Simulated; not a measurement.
Write a Python script for the program, Python API that makes a fixed-spin-moment curve of CoO (distorted cell). Use (first run): PBE, PAW, cutoff 517 eV, 12×12×12 k-points, Fermi-Dirac smearing of 0.1 eV, collinear spin.

```yaml
crystal:
  lattice:
    - [1.50547, 0.86918, 2.43993]
    - [-1.50547, 0.86918, 2.43993]
    - [0.00000, -1.73837, 2.43993]
  atoms:
    - { symbol: Co, position: [0.00000, 0.00000, 0.00000] }
    - { symbol: O, position: [0.50000, 0.50000, 0.50000] }
```

The script, `fsm_coo.py`:
```python
"""Fixed-spin-moment curve of CoO."""

import dft as az
from ase import Atoms


def main() -> None:
    atoms = Atoms(
        ["Co", "O"],
        scaled_positions=[
            (0.0, 0.0, 0.0),
            (0.0, 0.0, 0.65989),
        ],
        cell=[
            (1.50547, 0.869183, 2.439927),
            (-1.50547, 0.869183, 2.439927),
            (0.0, -1.738366, 2.439927),
        ],
        pbc=True,
    )
    system = az.Crystal.from_ase(atoms)

    job = (
        system.calculation()
        .functional("pbe")
        .pseudopotentials("paw")
        .basis(19 * az.Ha)
        .kpoints(12)
        .occupations("fermi_dirac")
        .scf(max_iterations=50)
    )
    # a hard lock holds the total moment, with one Fermi level a spin
    rows = []
    for total in [0.0, 0.5, 1.0, 1.5, 2.0, 2.5, 3.0]:
        data = job.spin("collinear", total=total, lock="hard").run().report
        up, down = data["spin_fermi_energies_ev"]
        rows.append((total, data["free_energy_ev"], up - down, data["absolute_magnetization_mub"]))
    reference = rows[0][1]
    rows = [(m, 1000 * (e - reference), split, size) for m, e, split, size in rows]
    print("     total muB    F - F(0) meV  EF up - down eV    absolute muB")
    for row in rows:
        print(f"{str(row[0]):>14s}  {row[1]:14.2f}  {row[2]:15.4f}  {row[3]:14.3f}")
    best = min(rows, key=lambda row: row[1])
    print(f"lowest at {best[0]} muB per cell, {best[1]:.1f} meV against the first point")


if __name__ == "__main__":
    main()
```

```console
$ python fsm_coo.py
RunWarning: this spin-polarised run has no starting moment large enough to seed its density, and nothing else in its deck makes the two spin channels differ, so an SCF from that start keeps the magnetisation at zero until it first converges, unless a state [...]
     total muB    F - F(0) meV  EF up - down eV    absolute muB
           0.0            0.00           0.0000           0.000
           0.5           43.67           0.3596           0.501
           1.0          191.32           0.8698           1.001
           1.5          511.70           1.6590           1.501
           2.0          988.07           2.1091           2.001
           2.5         1556.87           2.4382           2.501
           3.0         2222.00           4.4032           3.001
lowest at 0.0 muB per cell, 0.0 meV against the first point
```
(Warnings from the package without file and line, shortened.)

What to keep in mind:
- The input holds a mistake (Cartesian positions are read as fractions), so what it prints is no property of CoO.
- The mesh is modest for a metal, so energies can be off by several to tens of meV an atom and pressures by half a GPa or more; differences at equal mesh fare better.
- Within a few hundredths of an angstrom the cell has the higher group Fm-3m; the lower one is a small distortion.
- With one magnetic atom the cell can hold only ferromagnetic order.
- Without a Hubbard U or exact exchange, semilocal functionals often make such 3d compounds metallic or too weakly gapped.
- This cell is a computed structure, which may not be the phase found in nature.
- Only points where the Fermi levels of the two spins meet (minima, maxima and zero moment) are free solutions; a shallow minimum can lie between the points.
- Finished in 5.5 min on 1 thread of Arm Neoverse V2 (shared host), peak memory 0.83 GiB.
